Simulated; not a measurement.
AgI (Iodargyrite), 4 atoms in the cell. The structure is hexagonal, space group P6_3mc (No. 186). The conventional cell has a = 4.590 Å, b = 4.590 Å, c = 7.520 Å, α = 90.00°, β = 90.00°, γ = 120.00°. I (site symmetry 3m) has 4 Ag at 2.78 to 2.82 Å as nearest neighbours. Around Ag (site symmetry 3m) lie 4 I at 2.78 to 2.82 Å. 

| Quantity | Value |
| --- | --- |
| Program | unnamed code |
| Task | band structure |
| Functional | HSE06 |
| Potentials or basis | built-in PAW |
| Cutoff | 420 eV (not typed: the program's choice for these potentials) |
| k mesh | 6 × 6 × 4 |
| Occupations | fermi-dirac, width 0.05 eV |
| Spin | no spin polarisation |
| Path | [["G", "M", "K", "G", "A", "L", "H", "A"], ["L", "M"], ["K", "H"]] |
| Points for each segment of the path | 4 |

Hardware: 1 × NVIDIA H100 80GB HBM3 with 2 threads of AMD EPYC 7R13 Processor (Zen 3), with other jobs on the host.

Problem. Estimate the wall time of this run.

Solution. Run time: 2.6 min on 1 × NVIDIA H100 80GB HBM3 with 2 threads of AMD EPYC 7R13 Processor (Zen 3) (shared host), peak memory 4.7 GiB. Counts: scf iterations 11, plane waves 2731, k points 21, bands 46.
